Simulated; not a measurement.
**Calculated ⁸¹Br NMR of the central transition for Ba7BrClF12**

Cell: a computed structure from the Materials Project (it need not be an observed phase), taken as it stands.

```cif
data_Ba7BrClF12
_symmetry_space_group_name_H-M 'P-6'
_symmetry_Int_Tables_number 174
_cell_length_a 10.8058
_cell_length_b 10.8058
_cell_length_c 4.2495
_cell_angle_alpha 90.000
_cell_angle_beta 90.000
_cell_angle_gamma 120.000
loop_
_atom_site_label
_atom_site_type_symbol
_atom_site_symmetry_multiplicity
_atom_site_Wyckoff_symbol
_atom_site_fract_x
_atom_site_fract_y
_atom_site_fract_z
Ba1 Ba 3 k 0.9550 0.7299 0.5000
Ba4 Ba 1 e 0.6667 0.3333 0.0000
Ba5 Ba 3 j 0.0768 0.4406 0.0000
Br Br 1 a 0.0000 0.0000 0.0000
Cl Cl 1 d 0.3333 0.6667 0.5000
F10 F 3 k 0.7155 0.7701 0.5000
F13 F 3 k 0.8848 0.4507 0.5000
F16 F 3 j 0.0980 0.7010 0.0000
F19 F 3 j 0.7883 0.6078 0.0000
```

One atom of each set is listed.

All values are calculated (DFT, PBE, plane waves and PAW, scalar-relativistic, 420 eV cutoff, Γ-centred 3×3×6 k-points, Fermi–Dirac smearing 0.02 eV), not measured.

⁸¹Br has I = 3/2 and Q = 257.9 mb (Pyykkö 2018); at 14.1 T its Larmor frequency is ν₀ = 162.7 MHz. Only the quadrupole interaction is simulated: positions count from each site's isotropic chemical shift, and J coupling is left out, as are shift anisotropy and dipolar coupling, which fast spinning averages.

Problem. Give C_Q, η, the quadrupolar product P_Q = |C_Q|(1 + η²/3)^½, the second-order isotropic shift and the breadth of the pattern (fast magic-angle spinning) for each Br site.

Solution. 

```tsv
site	first shell	C_Q (MHz)	η	P_Q (MHz)	δ_QIS (ppm)	breadth (kHz)
Br	6 Ba at 3.44 Å	12.1	0.00	12.1	-138	48.2
```

δ_QIS = −(ν_Q²/30ν₀²)[I(I+1) − 3/4](1 + η²/3) × 10⁶ ppm with ν_Q = 3|C_Q|/[2I(2I−1)]; it falls as 1/B₀² in ppm, and the breadth as 1/B₀ in kHz.

The broadest static pattern spans 117 kHz. The table holds for spinning faster than that; slower spinning leaves sidebands.

An axis of threefold or higher order runs through Br, so V_zz lies along it and η is zero.

Without spin–orbit coupling (the program notes it for Ba) the gradients can shift by some per cent, and by up to a factor of two, as the program warns.

Run time: the run behind this (21 atoms in its input) took 81 s on one thread of Arm Neoverse V2. Launch command: `dft run input.yaml --threads 1 --pin off --max-ram 2560MiB --backend cpu --events-out ev --progress --plain --runs-dir out`. The host was shared, and the program was a development build.
